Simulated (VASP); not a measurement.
Crystal: Li2Se.

```
Se Li
1.0
     0.00000    3.00250    3.00250
     3.00250    0.00000    3.00250
     3.00250    3.00250    0.00000
Se Li
1 2
Direct
  0.00000 0.00000 0.00000
  0.75000 0.75000 0.75000
  0.25000 0.25000 0.25000
```

| Property | Result |
| --- | --- |
| Program | VASP 6.6.1 |
| Task | relaxation of cell and atoms |
| Functional | PBEsol |
| Dispersion | D3(BJ) |
| Potentials or basis | VASP PAW PBE potentials, release 64 (Se, Li_sv) |
| Cutoff | 600 eV |
| k mesh | 8 × 8 × 8 |
| Occupations | fermi-dirac, width 0.05 eV |
| Spin | no spin polarisation |

At the start: pressure -3.1 GPa; volume 18.05 Å³/atom.

Problem. How do energy, volume and symmetry change on relaxing?

Solution. Over 4 steps the energy falls by 16.7 meV/atom and the volume is 16.44 Å³/atom (-8.9 %); space group Fm-3m (No. 225, to 0.05 Å).

The path:
| step | energy change (eV) | largest force (eV/Å) | pressure (GPa) | volume (Å³) |
| --- | --- | --- | --- | --- |
| 1 | 0.0000 | 0.0000 | -3.09 | 54.14 |
| 2 | -0.0394 | 0.0000 | -1.55 | 51.45 |
| 3 | -0.0500 | 0.0000 | -0.12 | 49.47 |
| 4 | -0.0501 | 0.0000 | 0.02 | 49.31 |

Final structure:
```cif
data_structure
_symmetry_space_group_name_H-M 'P 1'
_symmetry_Int_Tables_number 1
_cell_length_a 4.1162
_cell_length_b 4.1162
_cell_length_c 4.1162
_cell_angle_alpha 60.000
_cell_angle_beta 60.000
_cell_angle_gamma 60.000
_cell_volume 49.31
loop_
_atom_site_label
_atom_site_type_symbol
_atom_site_fract_x
_atom_site_fract_y
_atom_site_fract_z
_atom_site_occupancy
Se1 Se 0.00000 0.00000 0.00000 1
Li1 Li 0.75000 0.75000 0.75000 1
Li2 Li 0.25000 0.25000 0.25000 1
```

Caveat: the cutoff is under 1.25 times the usual one of these potentials, so pressure, stress and relaxed cells hold a basis-set (Pulay) error; the PAW data sets were made with another functional, which shifts forces and pressure a little.

Timing: the PBEsol+D3(BJ) cell relaxation behind this (3 atoms in its input) took 22 s of wall time on one MPI rank of Intel Xeon 6975P-C (Granite Rapids). The command was `mpirun -np 1 vasp_std > vasp.out`. The host was shared with other jobs.
